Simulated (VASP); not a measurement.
**HfPd2 under changes of volume**

One of the cells (17.118 Å³/atom); the others are scaled copies at fixed shape and fractional positions:

```
Hf Pd
1.0
    -1.71088    1.71088    4.38594
     1.71088   -1.71088    4.38594
     1.71088    1.71088   -4.38594
Hf Pd
1 2
Cartesian
  0.0000 0.0000 0.0000
  0.0000 0.0000 5.7980
  0.0000 0.0000 2.9739
```

The cell comes from a database or a generator and needn't be the stable form of this composition.

- Program: VASP 6.6.1
- Functional: PBE
- Potentials or basis: VASP PAW PBE potentials, release 64 (Hf_pv, Pd)
- Cutoff: 520 eV
- k mesh: 11 × 11 × 11
- Occupations: fermi-dirac, width 0.05 eV
- Spin: no spin polarisation

```tsv
volume (Å³/atom)	energy over the lowest point (meV/atom)	pressure (GPa)	largest force (eV/Å)
15.775	65.84	16.5	0.264
16.111	36.18	11.7	0.189
16.446	15.96	7.5	0.119
17.118	0.00	0.3	0.009
17.453	?	?	?
17.789	11.24	-5.5	0.122
```

Problem. What does the run at 17.453 Å³/atom give?

Solution. Energy over the lowest point 2.59 meV/atom; pressure -2.8 GPa; largest force 0.067 eV/Å.

Worked out: A Birch-Murnaghan fit of order 3 (a polynomial in V^(-2/3)) to the other rows has its minimum at 17.15 Å³/atom with B0 = V·E''(V) = 163 GPa and B' = 4.6 at fixed shape and positions, which overstates the stiffness. It gives 2.57 meV/atom at 17.453 Å³/atom, against the run's 2.59, and -dE/dV = -2.7 GPa, against -2.8.

Energies are extrapolated to zero smearing.

Timing: 6 timed runs behind this (PBE equation of state; inputs of 3 atoms) took 3.6 to 6.6 min of wall time each (median 6.1 min), on one MPI rank of Intel Xeon Platinum 8375C (Ice Lake). Launch command: `mpirun -np 1 vasp_std > vasp.out`. The hosts were shared with other jobs, which can slow a run.
